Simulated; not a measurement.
**FeSb2 (Pnnm): equation of state**

One table from this session's results is given with a row withheld; the runs are named, their logs left out.

Method: DFT PBE, scalar-relativistic, plane waves, PAW.

Spin polarisation is switched off on purpose; where the compound carries moments, volume, stiffness and gap are then not the real material's.

**The system as given**

Symmetry: Pnnm, No. 58, orthorhombic system. Conventional cell: a = 5.846 Å, b = 6.528 Å, c = 3.167 Å, α = 90.00°, β = 90.00°, γ = 90.00°. Fe (site symmetry 2/m) is surrounded by 6 Sb at 2.56 to 2.59 Å. Sb (site symmetry m) is surrounded by 3 Fe at 2.56 to 2.59 Å and 1 Sb at 2.93 Å.

As a file:

```
CELL_PARAMETERS angstrom
5.84624 0.00000 0.00000
0.00000 6.52822 0.00000
0.00000 0.00000 3.16682
ATOMIC_POSITIONS crystal
Fe 0.00000 0.00000 0.00000
Fe 0.50000 0.50000 0.50000
Sb 0.19029 0.64598 0.00000
Sb 0.80971 0.35402 0.00000
Sb 0.69029 0.85402 0.50000
Sb 0.30971 0.14598 0.50000
```

An earlier run at PBE left this cell at 20.144 Å³/atom and 0.00 GPa (8×6×12 mesh).

Volume factors to run: 0.980, 1.020, 0.960, 1.040.

Set-up of the first run:

input.yaml

```yaml
crystal:
  lattice:
    - [5.8070026268, 0.0, 0.0]
    - [0.0, 6.4844034982, 0.0]
    - [0.0, 0.0, 3.1455693574]
  atoms:
    - { symbol: Fe, position: [0.0, 0.0, 0.0] }
    - { symbol: Fe, position: [0.5, 0.5, 0.5] }
    - { symbol: Sb, position: [0.1902935751, 0.6459813582, 0.0] }
    - { symbol: Sb, position: [0.8097064249, 0.3540186418, 0.0] }
    - { symbol: Sb, position: [0.6902935751, 0.8540186418, 0.5] }
    - { symbol: Sb, position: [0.3097064249, 0.1459813582, 0.5] }
basis:
  ecutwfc: 420
  ecutrho_ratio: 4
kpoints:
  mp_grid: { grid: [8, 6, 12] }
hamiltonian:
  xc: pbe
scf:
  occupations: { method: gaussian, width: 0.05 }
output:
  forces: true
  stress: true
  eigenvalues: true
relax:
  f_tol: 0.01
  max_steps: 40
  cell: { stress_tol: 0.1, fix: [volume] }
```

Command:

```
> dft run input.yaml --threads 2 --pin off --max-ram 5120MiB --backend cpu --events-out ev --progress --plain --runs-dir out
```

Among the steps run: Volume × 0.980; Scaling the volume by 1.020; At 0.960 of the relaxed volume; Volume × 1.040.

One table of the session follows, with a row left open; its other results are not shown here.

It belongs to the step «Energy and pressure against volume». 

| volume (Å³/atom) | energy (meV/atom) | pressure (GPa) |
| --- | --- | --- |
| 19.338 | 11.31 | 4.68 |
| 19.741 | 2.72 | 2.21 |
| 20.144 | 0.00 | 0.00 |
| 20.547 | ? | ? |
| 20.950 | 9.67 | -3.69 |

**Question.** Estimate the row for volume (Å³/atom) = 20.547.

Worked estimate for «energy (meV/atom)». A straight line through the neighbours (20.144, 0.00) and (20.950, 9.67) gives 0.00 + (9.67 − 0.00) × (20.547 − 20.144) / (20.950 − 20.144) = 4.84; a parabola fitted to 3 rows on both sides gives 2.32.

**Answer.** energy (meV/atom): 2.51; pressure (GPa): -1.95. In «energy (meV/atom)» the line misses by +2.33 and the parabola by -0.19.

Time and hardware: 5 of the runs behind this (inputs of 6 atoms) needed 2.7 to 3.2 min of wall time each (median 3 min), on 2 threads of AMD EPYC 7R43 (Zen 3). The hosts were shared, and the program was a development build.
